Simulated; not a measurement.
The following input was run with an electronic-structure code.

```yaml
crystal:
  lattice:
    - [6.4122128013, 0.0, 0.0]
    - [-0.0132240788, 6.4121991651, 0.0]
    - [0.0, 0.0, 26.6261683351]
  atoms:
    - { symbol: S, position: [0.2401159302, 0.7598840698, 0.2816777805] }
    - { symbol: Cs, position: [0.7332533443, 0.7259281723, 0.3389934943] }
    - { symbol: Cs, position: [0.2740718277, 0.2667466557, 0.3389934943] }
    - { symbol: S, position: [0.7672092417, 0.2327907583, 0.3963092081] }
    - { symbol: S, position: [0.5758909875, 0.4241090125, 0.4426842862] }
    - { symbol: Cs, position: [0.0690284016, 0.390153115, 0.5] }
    - { symbol: Cs, position: [0.609846885, 0.9309715984, 0.5] }
    - { symbol: S, position: [0.1029842991, 0.8970157009, 0.5573157138] }
    - { symbol: S, position: [0.9116660448, 0.0883339552, 0.6036907919] }
    - { symbol: Cs, position: [0.4048034589, 0.0543780577, 0.6610065057] }
    - { symbol: Cs, position: [0.9456219423, 0.5951965411, 0.6610065057] }
    - { symbol: S, position: [0.4387593564, 0.5612406436, 0.7183222195] }
basis:
  ecutwfc: 420
kpoints:
  mp_grid: { grid: [4, 4, 1] }
hamiltonian:
  xc: pbe
scf:
  occupations: { method: gaussian, width: 0.05 }
output:
  forces: true
  eigenvalues: true
relax:
  adjacent_minimum: "off"
  f_tol: 0.02
  max_steps: 60
efield:
  axis: 3
  dipole_correction: true
```

It can be run as
```bash
dft run input.yaml --threads 1 --pin off --backend cpu --events-out ev --progress --plain --runs-dir out  # memory cap (--max-ram) not shown
```

Theory: DFT PBE, scalar-relativistic, plane waves, PAW.

Abridged output:

```
Pseudopotentials: kind: paw
Pseudopotential: S, paw, valence charge 6, recommended cutoff 420 eV (normal)
Pseudopotential: Cs, paw, valence charge 9, recommended cutoff 420 eV (normal)
Functional definition: PBE
Crystal: 12 atoms, lattice volume = 1094.772 Å³
Basis set: ecut = 420 eV, 21369 PW (Γ), exchange–correlation on 90×90×360 points (8 copies of the dense FFT grid, shifted against one another)
Bands: 57, of which v1, the nominal top of the filled ones, is band 45 counted from 1 (44 counted from 0)
Symmetry: 2 space group operations
k-points: 7 of 16 (time reversal used)
Initial density: superposition of atomic densities (neutral atoms: chi_scale 0, normalization atom), corrected by the library's trained network
Initial wavefunctions: pseudopotential atomic-orbital guess
Functional: x = pbe(κ = 0.804, μ = 0.21951497), c = pbe(β = 0.06672455)
SCF iter   1: F=—  HF=-39445.215078 eV  |F-HF|=—  |Δ(HF+E_count)|=         —  Δρ=5.47e-3  dr2=6.99e-1  ethr=1.77e-3  p= 0.000 e·Å  D=-1.85e-11 V/Å  ΔV_dip=0.00 eV  dr2_dipole=7.60e-9  V_vac-E_F(+/−)=5.56/5.56 eV  ⟨swp⟩=12.6  Hψ=2429  notcnv=0  defer=18
efield: sawtooth ramp at fractional position 0.9500 (placed from the atoms, in the widest stretch of the axis that holds none; the zero of the levels goes with the place), width 0.1000; the density the first Hamiltonian is built on has a dipole p =  0.000 e·Å; the dipole correction subtracts the counter field D = -1.85e-11 V/Å, which shifts the + side's vacuum level by +0.00 eV against the − side's; the planar-averaged density in the ramp window peaks in size at 3.1e-6 e/Å³
SCF iter   2: F=—  HF=-39445.387114 eV  |F-HF|=—  |Δ(HF+E_count)|=   1.72e-1  Δρ=1.05e-2  dr2=5.92e0  ethr=7.77e-4  p= 0.000 e·Å  D=-2.42e-6 V/Å  ΔV_dip=0.00 eV  dr2_dipole=9.44e-9  V_vac-E_F(+/−)=5.40/5.40 eV  ⟨swp⟩=3.6  Hψ=826  notcnv=0  defer=31  recentre
SCF iter   3: F=—  HF=-39445.161046 eV  |F-HF|=—  |Δ(HF+E_count)|=   2.26e-1  Δρ=2.02e-3  dr2=2.85e-1  ethr=7.77e-4  p= 0.000 e·Å  D=-1.51e-6 V/Å  ΔV_dip=0.00 eV  dr2_dipole=2.06e-6  V_vac-E_F(+/−)=5.58/5.58 eV  ⟨swp⟩=3.3  Hψ=699  notcnv=0  defer=31
SCF iter   4: F=—  HF=-39445.156105 eV  |F-HF|=—  |Δ(HF+E_count)|=   4.94e-3  Δρ=1.77e-3  dr2=2.42e-1  ethr=3.16e-4  p= 0.000 e·Å  D=-3.32e-6 V/Å  ΔV_dip=0.00 eV  dr2_dipole=1.44e-5  V_vac-E_F(+/−)=5.57/5.57 eV  ⟨swp⟩=1.6  Hψ=475  notcnv=0  defer=33
SCF iter   5: F=—  HF=-39445.151195 eV  |F-HF|=—  |Δ(HF+E_count)|=   4.91e-3  Δρ=1.68e-3  dr2=1.87e-1  ethr=2.69e-4  p= 0.000 e·Å  D=-3.77e-6 V/Å  ΔV_dip=0.00 eV  dr2_dipole=1.87e-5  V_vac-E_F(+/−)=5.56/5.56 eV  ⟨swp⟩=1.3  Hψ=366  notcnv=0  defer=34
SCF iter   6: F=—  HF=-39445.148207 eV  |F-HF|=—  |Δ(HF+E_count)|=   2.99e-3  Δρ=1.59e-3  dr2=1.58e-1  ethr=2.08e-4  p= 0.000 e·Å  D=-6.13e-6 V/Å  ΔV_dip=0.00 eV  dr2_dipole=1.44e-6  V_vac-E_F(+/−)=5.57/5.57 eV  ⟨swp⟩=1.0  Hψ=364  notcnv=0  defer=35
SCF iter   7: F=—  HF=-39445.144285 eV  |F-HF|=—  |Δ(HF+E_count)|=   3.92e-3  Δρ=1.31e-3  dr2=1.02e-1  ethr=1.76e-4  p= 0.000 e·Å  D=-9.22e-6 V/Å  ΔV_dip=0.00 eV  dr2_dipole=3.22e-7  V_vac-E_F(+/−)=5.57/5.57 eV  ⟨swp⟩=1.0  Hψ=364  notcnv=0  defer=35
SCF iter   8: F=—  HF=-39445.138562 eV  |F-HF|=—  |Δ(HF+E_count)|=   5.72e-3  Δρ=4.30e-4  dr2=4.43e-3  ethr=1.13e-4  p= 0.000 e·Å  D=-2.38e-5 V/Å  ΔV_dip=0.00 eV  dr2_dipole=2.51e-6  V_vac-E_F(+/−)=5.59/5.59 eV  ⟨swp⟩=1.0  Hψ=364  notcnv=0  defer=35
SCF iter   9: F=—  HF=-39445.139228 eV  |F-HF|=—  |Δ(HF+E_count)|=   6.67e-4  Δρ=6.91e-4  dr2=2.91e-2  ethr=4.92e-6  p= 0.000 e·Å  D=-2.25e-5 V/Å  ΔV_dip=0.00 eV  dr2_dipole=3.44e-7  V_vac-E_F(+/−)=5.62/5.62 eV  ⟨swp⟩=2.0  Hψ=650  notcnv=0  defer=35
SCF iter  10: F=—  HF=-39445.139016 eV  |F-HF|=—  |Δ(HF+E_count)|=   2.12e-4  Δρ=5.09e-4  dr2=1.73e-2  ethr=4.92e-6  p= 0.000 e·Å  D=-1.95e-5 V/Å  ΔV_dip=0.00 eV  dr2_dipole=6.69e-5  V_vac-E_F(+/−)=5.61/5.61 eV  ⟨swp⟩=2.0  Hψ=425  notcnv=0  defer=35
SCF iter  11: F=—  HF=-39445.138582 eV  |F-HF|=—  |Δ(HF+E_count)|=   4.35e-4  Δρ=3.38e-4  dr2=5.08e-3  ethr=4.92e-6  p= 0.000 e·Å  D=-1.37e-5 V/Å  ΔV_dip=0.00 eV  dr2_dipole=3.36e-6  V_vac-E_F(+/−)=5.62/5.62 eV  ⟨swp⟩=1.3  Hψ=392  notcnv=0  defer=34
SCF iter  12: F=—  HF=-39445.138342 eV  |F-HF|=—  |Δ(HF+E_count)|=   2.39e-4  Δρ=4.70e-5  dr2=6.76e-5  ethr=4.92e-6  p= 0.000 e·Å  D=-1.50e-5 V/Å  ΔV_dip=0.00 eV  dr2_dipole=4.07e-7  V_vac-E_F(+/−)=5.62/5.62 eV  ⟨swp⟩=1.0  Hψ=365  notcnv=0  defer=34
SCF iter  13: F=-39445.138340 eV  HF=-39445.138344 eV  |F-HF|=4.14e-6  |Δ(HF+E_count)|=   2.17e-6  Δρ=1.84e-5  dr2=6.68e-6  ethr=1.11e-8  p= 0.000 e·Å  D=-9.79e-6 V/Å  ΔV_dip=0.00 eV  dr2_dipole=1.17e-6  V_vac-E_F(+/−)=5.63/5.63 eV  ⟨swp⟩=21.3  Hψ=2377  notcnv=0
SCF 1 converged in 13 iterations: F = -39445.138340 eV  dr2 = 6.68e-6
relax step   1: F+E_penalty+E_count = -39445.13834025 eV  Δ(F+E_penalty+E_count) = +0.000e0 eV  max|allowed force component| = 5.642e-1 eV/Å  Δτ_max = 0.0000 Å  (13 SCF iters, dr2 threshold 1.00e-5 eV, accepted)
Initial density: handed on by an earlier stage of this run
Initial wavefunctions: those handed on with the density
SCF iter   1: F=—  HF=-39445.488075 eV  |F-HF|=—  |Δ(HF+E_count)|=         —  Δρ=6.79e-3  dr2=3.52e0  ethr=3.10e-3  p= 0.000 e·Å  D=-9.79e-6 V/Å  ΔV_dip=0.00 eV  dr2_dipole=1.71e-7  V_vac-E_F(+/−)=5.67/5.67 eV  ⟨swp⟩=3.4  Hψ=758  notcnv=0  defer=28
efield: sawtooth ramp at fractional position 0.9500 (handed on by an earlier solve), width 0.1000; the density the first Hamiltonian is built on has a dipole p =  0.000 e·Å; the dipole correction subtracts the counter field D = -9.79e-6 V/Å, which shifts the + side's vacuum level by +0.00 eV against the − side's; the planar-averaged density in the ramp window peaks in size at 4.1e-7 e/Å³
SCF iter   2: F=—  HF=-39445.409652 eV  |F-HF|=—  |Δ(HF+E_count)|=   7.84e-2  Δρ=2.36e-3  dr2=2.11e-1  ethr=3.10e-3  p= 0.000 e·Å  D=-8.26e-7 V/Å  ΔV_dip=0.00 eV  dr2_dipole=3.06e-5  V_vac-E_F(+/−)=5.54/5.54 eV  ⟨swp⟩=1.0  Hψ=462  notcnv=0  defer=28
SCF iter   3: F=—  HF=-39445.411390 eV  |F-HF|=—  |Δ(HF+E_count)|=   1.74e-3  Δρ=1.95e-3  dr2=6.66e-2  ethr=2.34e-4  p=0.000 e·Å  D=4.65e-6 V/Å  ΔV_dip= 0.00 eV  dr2_dipole=5.22e-4  V_vac-E_F(+/−)=5.46/5.46 eV  ⟨swp⟩=2.3  Hψ=688  notcnv=0  defer=28
SCF iter   4: F=—  HF=-39445.402262 eV  |F-HF|=—  |Δ(HF+E_count)|=   9.13e-3  Δρ=9.39e-4  dr2=1.17e-2  ethr=7.40e-5  p= 0.000 e·Å  D=-3.56e-6 V/Å  ΔV_dip=0.00 eV  dr2_dipole=1.15e-5  V_vac-E_F(+/−)=5.43/5.43 eV  ⟨swp⟩=2.0  Hψ=677  notcnv=0  defer=28
SCF iter   5: F=—  HF=-39445.401012 eV  |F-HF|=—  |Δ(HF+E_count)|=   1.25e-3  Δρ=3.68e-4  dr2=3.24e-3  ethr=1.30e-5  p=0.000 e·Å  D=1.03e-5 V/Å  ΔV_dip= 0.00 eV  dr2_dipole=1.12e-4  V_vac-E_F(+/−)=5.41/5.41 eV  ⟨swp⟩=1.0  Hψ=399  notcnv=0  defer=28
SCF iter   6: F=—  HF=-39445.400790 eV  |F-HF|=—  |Δ(HF+E_count)|=   2.22e-4  Δρ=1.91e-4  dr2=5.14e-4  ethr=3.60e-6  p=0.000 e·Å  D=1.12e-5 V/Å  ΔV_dip= 0.00 eV  dr2_dipole=1.75e-5  V_vac-E_F(+/−)=5.37/5.37 eV  ⟨swp⟩=2.0  Hψ=422  notcnv=0  defer=28
   ...
SCF iter   1: F=—  HF=-39445.707367 eV  |F-HF|=—  |Δ(HF+E_count)|=         —  Δρ=9.39e-4  dr2=2.45e-2  ethr=4.97e-4  p=0.000 e·Å  D=7.13e-6 V/Å  ΔV_dip= 0.00 eV  dr2_dipole=1.09e-7  V_vac-E_F(+/−)=3.80/3.81 eV  ⟨swp⟩=3.9  Hψ=790  notcnv=0  defer=36
efield: sawtooth ramp at fractional position 0.9500 (handed on by an earlier solve), width 0.1000; the density the first Hamiltonian is built on has a dipole p = 0.000 e·Å; the dipole correction subtracts the counter field D = 7.13e-6 V/Å, which shifts the + side's vacuum level by  0.00 eV against the − side's; the planar-averaged density in the ramp window peaks in size at 8.4e-8 e/Å³
SCF iter   2: F=—  HF=-39445.704845 eV  |F-HF|=—  |Δ(HF+E_count)|=   2.52e-3  Δρ=4.20e-4  dr2=2.09e-3  ethr=2.73e-5  p=0.000 e·Å  D=1.24e-5 V/Å  ΔV_dip= 0.00 eV  dr2_dipole=9.68e-9  V_vac-E_F(+/−)=3.78/3.78 eV  ⟨swp⟩=2.4  Hψ=656  notcnv=0  defer=38
SCF iter   3: F=—  HF=-39445.705242 eV  |F-HF|=—  |Δ(HF+E_count)|=   3.97e-4  Δρ=2.01e-4  dr2=9.93e-4  ethr=2.32e-6  p=0.000 e·Å  D=1.16e-5 V/Å  ΔV_dip= 0.00 eV  dr2_dipole=8.82e-9  V_vac-E_F(+/−)=3.78/3.78 eV  ⟨swp⟩=2.0  Hψ=671  notcnv=0  defer=38
SCF iter   4: F=—  HF=-39445.705115 eV  |F-HF|=—  |Δ(HF+E_count)|=   1.26e-4  Δρ=4.12e-5  dr2=4.42e-5  ethr=1.10e-6  p=0.000 e·Å  D=1.19e-5 V/Å  ΔV_dip= 0.00 eV  dr2_dipole=4.65e-9  V_vac-E_F(+/−)=3.77/3.77 eV  ⟨swp⟩=2.7  Hψ=627  notcnv=0  defer=38
SCF iter   5: F=—  HF=-39445.704944 eV  |F-HF|=—  |Δ(HF+E_count)|=   1.72e-4  Δρ=2.09e-5  dr2=1.43e-5  ethr=4.92e-8  p=0.000 e·Å  D=1.07e-5 V/Å  ΔV_dip= 0.00 eV  dr2_dipole=1.20e-7  V_vac-E_F(+/−)=3.77/3.77 eV  ⟨swp⟩=2.7  Hψ=669  notcnv=0  defer=38
SCF iter   6: F=—  HF=-39445.704943 eV  |F-HF|=—  |Δ(HF+E_count)|=   2.97e-7  Δρ=1.12e-5  dr2=4.19e-6  ethr=1.59e-8  p=0.000 e·Å  D=1.02e-5 V/Å  ΔV_dip= 0.00 eV  dr2_dipole=3.41e-8  V_vac-E_F(+/−)=3.77/3.77 eV  ⟨swp⟩=2.0  Hψ=462  notcnv=0  defer=38
SCF iter   7: F=—  HF=-39445.704943 eV  |F-HF|=—  |Δ(HF+E_count)|=   1.83e-8  Δρ=8.78e-6  dr2=2.36e-6  ethr=4.65e-9  p=0.000 e·Å  D=9.35e-6 V/Å  ΔV_dip= 0.00 eV  dr2_dipole=3.87e-10  V_vac-E_F(+/−)=3.77/3.77 eV  ⟨swp⟩=1.9  Hψ=619  notcnv=0  defer=38
SCF iter   8: F=—  HF=-39445.704943 eV  |F-HF|=—  |Δ(HF+E_count)|=   3.34e-7  Δρ=6.12e-6  dr2=1.29e-6  ethr=2.62e-9  p=0.000 e·Å  D=8.36e-6 V/Å  ΔV_dip= 0.00 eV  dr2_dipole=2.40e-9  V_vac-E_F(+/−)=3.77/3.77 eV  ⟨swp⟩=1.9  Hψ=379  notcnv=0  defer=38
SCF iter   9: F=—  HF=-39445.704943 eV  |F-HF|=—  |Δ(HF+E_count)|=   1.70e-7  Δρ=3.50e-6  dr2=3.76e-7  ethr=1.44e-9  p=0.000 e·Å  D=7.05e-6 V/Å  ΔV_dip= 0.00 eV  dr2_dipole=1.07e-10  V_vac-E_F(+/−)=3.77/3.77 eV  ⟨swp⟩=2.0  Hψ=462  notcnv=0  defer=38
SCF iter  10: F=-39445.704943 eV  HF=-39445.704943 eV  |F-HF|=3.39e-8  |Δ(HF+E_count)|=   6.18e-8  Δρ=1.76e-6  dr2=8.29e-8  ethr=1.11e-10  p=0.000 e·Å  D=6.59e-6 V/Å  ΔV_dip= 0.00 eV  dr2_dipole=9.06e-10  V_vac-E_F(+/−)=3.77/3.77 eV  ⟨swp⟩=15.0  Hψ=2090  notcnv=0
SCF 12 converged in 10 iterations: F = -39445.704943 eV  dr2 = 8.29e-8
relax step  12: F+E_penalty+E_count = -39445.70494284 eV  Δ(F+E_penalty+E_count) = -8.438e-4 eV  max|allowed force component| = 1.081e-2 eV/Å  Δτ_max = 0.0577 Å  (10 SCF iters, accepted)
SCF iter   1: F=—  HF=-39445.708481 eV  |F-HF|=—  |Δ(HF+E_count)|=         —  Δρ=9.84e-4  dr2=2.01e-2  ethr=2.71e-4  p=0.000 e·Å  D=6.59e-6 V/Å  ΔV_dip= 0.00 eV  dr2_dipole=9.92e-8  V_vac-E_F(+/−)=3.76/3.76 eV  ⟨swp⟩=4.7  Hψ=972  notcnv=0  defer=38
efield: sawtooth ramp at fractional position 0.9500 (handed on by an earlier solve), width 0.1000; the density the first Hamiltonian is built on has a dipole p = 0.000 e·Å; the dipole correction subtracts the counter field D = 6.59e-6 V/Å, which shifts the + side's vacuum level by  0.00 eV against the − side's; the planar-averaged density in the ramp window peaks in size at 6.7e-8 e/Å³
SCF iter   2: F=—  HF=-39445.705435 eV  |F-HF|=—  |Δ(HF+E_count)|=   3.05e-3  Δρ=4.45e-4  dr2=2.40e-3  ethr=2.23e-5  p=0.000 e·Å  D=8.02e-6 V/Å  ΔV_dip= 0.00 eV  dr2_dipole=2.21e-9  V_vac-E_F(+/−)=3.74/3.74 eV  ⟨swp⟩=2.4  Hψ=657  notcnv=0  defer=39
SCF iter   3: F=—  HF=-39445.705690 eV  |F-HF|=—  |Δ(HF+E_count)|=   2.55e-4  Δρ=1.80e-4  dr2=8.93e-4  ethr=2.67e-6  p=0.000 e·Å  D=1.04e-5 V/Å  ΔV_dip= 0.00 eV  dr2_dipole=4.59e-8  V_vac-E_F(+/−)=3.74/3.74 eV  ⟨swp⟩=2.0  Hψ=669  notcnv=0  defer=39
SCF iter   4: F=—  HF=-39445.705601 eV  |F-HF|=—  |Δ(HF+E_count)|=   8.84e-5  Δρ=7.53e-5  dr2=1.32e-4  ethr=9.93e-7  p=0.000 e·Å  D=1.05e-5 V/Å  ΔV_dip= 0.00 eV  dr2_dipole=2.15e-9  V_vac-E_F(+/−)=3.73/3.73 eV  ⟨swp⟩=2.0  Hψ=418  notcnv=0  defer=39
SCF iter   5: F=—  HF=-39445.705577 eV  |F-HF|=—  |Δ(HF+E_count)|=   2.39e-5  Δρ=2.49e-5  dr2=2.11e-5  ethr=1.46e-7  p=0.000 e·Å  D=9.82e-6 V/Å  ΔV_dip= 0.00 eV  dr2_dipole=5.72e-10  V_vac-E_F(+/−)=3.73/3.73 eV  ⟨swp⟩=2.1  Hψ=593  notcnv=0  defer=39
SCF iter   6: F=—  HF=-39445.705457 eV  |F-HF|=—  |Δ(HF+E_count)|=   1.21e-4  Δρ=1.67e-5  dr2=9.27e-6  ethr=2.35e-8  p=0.000 e·Å  D=9.04e-6 V/Å  ΔV_dip= 0.00 eV  dr2_dipole=2.12e-7  V_vac-E_F(+/−)=3.73/3.73 eV  ⟨swp⟩=2.0  Hψ=542  notcnv=0  defer=39
SCF iter   7: F=—  HF=-39445.705456 eV  |F-HF|=—  |Δ(HF+E_count)|=   6.32e-7  Δρ=1.21e-5  dr2=4.39e-6  ethr=1.03e-8  p=0.000 e·Å  D=8.72e-6 V/Å  ΔV_dip= 0.00 eV  dr2_dipole=3.91e-9  V_vac-E_F(+/−)=3.73/3.73 eV  ⟨swp⟩=1.1  Hψ=411  notcnv=0  defer=39
SCF iter   8: F=—  HF=-39445.705455 eV  |F-HF|=—  |Δ(HF+E_count)|=   6.46e-7  Δρ=7.80e-6  dr2=2.13e-6  ethr=4.88e-9  p=0.000 e·Å  D=7.92e-6 V/Å  ΔV_dip= 0.00 eV  dr2_dipole=4.99e-8  V_vac-E_F(+/−)=3.73/3.73 eV  ⟨swp⟩=2.3  Hψ=655  notcnv=0  defer=39
SCF iter   9: F=—  HF=-39445.705455 eV  |F-HF|=—  |Δ(HF+E_count)|=   2.54e-7  Δρ=5.36e-6  dr2=1.03e-6  ethr=2.37e-9  p=0.000 e·Å  D=7.15e-6 V/Å  ΔV_dip= 0.00 eV  dr2_dipole=4.12e-8  V_vac-E_F(+/−)=3.73/3.73 eV  ⟨swp⟩=1.6  Hψ=364  notcnv=0  defer=39
SCF iter  10: F=—  HF=-39445.705455 eV  |F-HF|=—  |Δ(HF+E_count)|=   1.05e-7  Δρ=3.30e-6  dr2=2.68e-7  ethr=1.15e-9  p=0.000 e·Å  D=6.17e-6 V/Å  ΔV_dip= 0.00 eV  dr2_dipole=9.01e-9  V_vac-E_F(+/−)=3.73/3.73 eV  ⟨swp⟩=2.0  Hψ=461  notcnv=0  defer=39
SCF iter  11: F=—  HF=-39445.705455 eV  |F-HF|=—  |Δ(HF+E_count)|=   2.21e-8  Δρ=2.17e-6  dr2=1.60e-7  ethr=1.11e-10  p=0.000 e·Å  D=6.19e-6 V/Å  ΔV_dip= 0.00 eV  dr2_dipole=1.54e-9  V_vac-E_F(+/−)=3.73/3.73 eV  ⟨swp⟩=15.6  Hψ=1933  notcnv=0
SCF iter  12: F=-39445.705455 eV  HF=-39445.705455 eV  |F-HF|=1.76e-8  |Δ(HF+E_count)|=   1.99e-8  Δρ=1.01e-6  dr2=2.46e-8  ethr=1.11e-10  p=0.000 e·Å  D=6.75e-6 V/Å  ΔV_dip= 0.00 eV  dr2_dipole=3.28e-9  V_vac-E_F(+/−)=3.73/3.73 eV  ⟨swp⟩=6.1  Hψ=1379  notcnv=0
SCF 13 converged in 12 iterations: F = -39445.705455 eV  dr2 = 2.46e-8
relax step  13: F+E_penalty+E_count = -39445.70545488 eV  Δ(F+E_penalty+E_count) = -5.120e-4 eV  max|allowed force component| = 9.305e-3 eV/Å  Δτ_max = 0.0517 Å  (12 SCF iters, accepted)
SCF converged after 12 iterations
Free energy (F): -39445.705455 eV
Harris-Foulkes:  -39445.705455 eV  (|F-HF|=1.76e-8)
Internal energy: -39445.670035 eV  (E = F + TS)
E sigma→0 (E₀):  -39445.687745 eV
Entropy (-TS):   -0.035420 eV (-2.952 meV/atom)
Fermi energy:    -0.371678 eV
Dipole field:    D = -0.000026 V/Å  (p = -0.000158 e·Å, saw-weighted, corrected)
Work function:   Φ+ = 3.7285 eV   Φ− = 3.7278 eV
Levels:          The Fermi level and band energies are counted from a zero that moves with the ramp; work functions are not
--- Per-component energies (eV) ---
  E_band       = -754.101616
  E_kinetic    = 1498.628877
  E_local      = -28413.118781  (includes V_loc(G=0)·N_el)
  E_nonlocal   = 351.938001
  E_hartree    = 13624.185827
  E_xc         = -1630.917787
  E_vxc        = -1286.167673  (∫ρ·V_xc dr)
  E_paw        = -34001.744126  (= ΣΔE_a)
  E_vpaw       = -153.755610  (= ΣTr[D̂ρ^β])
  E_aug_tail   = 0.000001  (compensation charges beyond the density's cutoff)
  E_efield     = 0.000000  (sawtooth field / dipole correction)
  E_vefield    = 0.000000  (∫n·V_field dr)
  E_ewald      = 9125.357953
  E_smearing   = -0.035420  (= −TS)
--- Forces (eV/Å), atoms counted from 1 ---
  atom   1  S      0.00311606    -0.00310964    -0.00038984
  atom   2  Cs    -0.00137089     0.00241928     0.00095395
  atom   3  Cs    -0.00242210     0.00136589     0.00095395
  atom   4  S      0.00921984    -0.00920085     0.00519574
  atom   5  S     -0.00593756     0.00592533    -0.00098773
  atom   6  Cs    -0.00183059    -0.00182435     0.00002294
  atom   7  Cs     0.00182057     0.00183434     0.00002294
  atom   8  S      0.00600684    -0.00599446     0.00093884
  atom   9  S     -0.00930468     0.00928551    -0.00513430
  atom  10  Cs     0.00241776    -0.00141502    -0.00099981
  atom  11  Cs     0.00142000    -0.00241483    -0.00099981
  atom  12  S     -0.00313247     0.00312601     0.00043129
--- Band table (eV; the first three rows and the last of 7) ---
  k-point 0: bands = ["-21.6726", "-21.6170", "-21.4195", "-21.4186", "-21.3567", "-21.3565", "-14.2141", "-14.1891", "-10.6609", "-10.6608", "-10.2000", "-10.1863", "-8.7777", "-8.7255", "-8.6286", "-8.6227", "-8.5597", "-8.5438", "-8.5136", "-8.4292", "-8.4055", "-8.3870", "-8.3515", "-8.2876", "-8.2811", "-8.2279", "-8.1390", "-8.1381", "-8.1324", "-8.1264", "-4.2196", "-4.1788", "-3.0496", "-3.0400", "-2.9816", "-2.8930", "-0.8544", "-0.7956", "-0.6023", "-0.5454", "-0.4964", "-0.3447", "-0.3410", "-0.3375", "-0.3210", "-0.3128", "2.0883", "2.1843", "2.3194", "2.6880", "3.0441", "3.4116", "3.4321", "3.5437", "4.0106", "4.0114", "4.1559"]
  k-point 1: bands = ["-21.6641", "-21.6246", "-21.4105", "-21.4098", "-21.3645", "-21.3642", "-14.2191", "-14.2012", "-10.7973", "-10.7971", "-10.2423", "-10.2203", "-8.7194", "-8.6815", "-8.6137", "-8.5634", "-8.5065", "-8.4717", "-8.4386", "-8.4156", "-8.3668", "-8.3393", "-8.3194", "-8.2905", "-8.2677", "-8.2343", "-8.1955", "-8.1791", "-7.9729", "-7.9723", "-4.2028", "-4.1694", "-3.0353", "-3.0114", "-2.9919", "-2.9293", "-0.9408", "-0.9252", "-0.8041", "-0.7908", "-0.6579", "-0.5723", "-0.4930", "-0.4223", "-0.3513", "-0.3390", "2.1269", "2.3353", "2.6066", "2.8049", "3.2365", "3.6395", "3.6790", "3.8169", "3.8850", "4.0336", "4.1331"]
  k-point 2: bands = ["-21.6461", "-21.6418", "-21.3953", "-21.3949", "-21.3785", "-21.3781", "-14.2199", "-14.2174", "-10.9121", "-10.9120", "-10.2828", "-10.2553", "-8.6375", "-8.6357", "-8.5727", "-8.5482", "-8.5032", "-8.4656", "-8.3992", "-8.3831", "-8.3262", "-8.3208", "-8.3114", "-8.2832", "-8.2695", "-8.2514", "-8.2212", "-8.2030", "-7.7509", "-7.7499", "-4.1691", "-4.1555", "-3.0580", "-3.0345", "-2.9516", "-2.9468", "-1.3918", "-1.3910", "-0.8578", "-0.8553", "-0.7066", "-0.6114", "-0.5384", "-0.4635", "-0.3740", "-0.3482", "2.2849", "2.4814", "2.9642", "3.0348", "3.2322", "3.4048", "3.5971", "3.8362", "4.0244", "4.1238", "4.3350"]
  k-point 6: bands = ["-21.6442", "-21.6415", "-21.3887", "-21.3885", "-21.3823", "-21.3817", "-14.2421", "-14.2319", "-11.1311", "-11.1304", "-10.4229", "-10.2894", "-8.6712", "-8.6636", "-8.5867", "-8.5595", "-8.4401", "-8.3616", "-8.3180", "-8.3177", "-8.2868", "-8.2703", "-8.2670", "-8.2252", "-8.0964", "-8.0954", "-7.9740", "-7.9722", "-7.5841", "-7.5814", "-4.1677", "-4.1393", "-3.1997", "-3.0398", "-2.9785", "-2.8952", "-1.4751", "-1.4735", "-1.4693", "-1.4671", "-1.0542", "-0.9846", "-0.7389", "-0.6520", "-0.5250", "-0.3453", "2.3487", "2.4178", "3.1634", "3.2885", "3.3224", "3.7509", "3.7785", "3.8645", "3.8816", "4.1398", "4.1682"]
--- Relaxed structure (13 steps of the walk, 13 accepted, 0 SCFs on fresh bases) ---
  F+E_penalty+E_count = -39445.70545488 eV   max|allowed force component| = 9.305e-3 eV/Å
  atoms:
    - { symbol: S, position: [0.25656995, 0.74343004, 0.33780947] }
    - { symbol: Cs, position: [0.75712286, 0.71668690, 0.34352244] }
    - { symbol: Cs, position: [0.28331309, 0.24287713, 0.34352244] }
    - { symbol: S, position: [0.78484913, 0.21515086, 0.40118233] }
    - { symbol: S, position: [0.60028649, 0.39971350, 0.44757483] }
    - { symbol: Cs, position: [0.09412975, 0.41525144, 0.49999988] }
    - { symbol: Cs, position: [0.58474855, 0.90587024, 0.49999988] }
    - { symbol: S, position: [0.07859067, 0.92140932, 0.55242565] }
    - { symbol: S, position: [0.89402981, 0.10597018, 0.59881835] }
    - { symbol: Cs, position: [0.39556308, 0.07825302, 0.65647849] }
    - { symbol: Cs, position: [0.92174697, 0.60443691, 0.65647849] }
    - { symbol: S, position: [0.42230130, 0.57769869, 0.66218770] }
```

The relaxation met its thresholds.

 Spin polarisation was left out, and a magnetic state may lie lower.

Wall time of the runs: PBE cell relaxation (4 atoms), 71 s; PBE relaxation (12 atoms), 12 min. They ran on one thread (processor not recorded). The times give a sense of scale, and aren't a controlled comparison. The program was a development build.
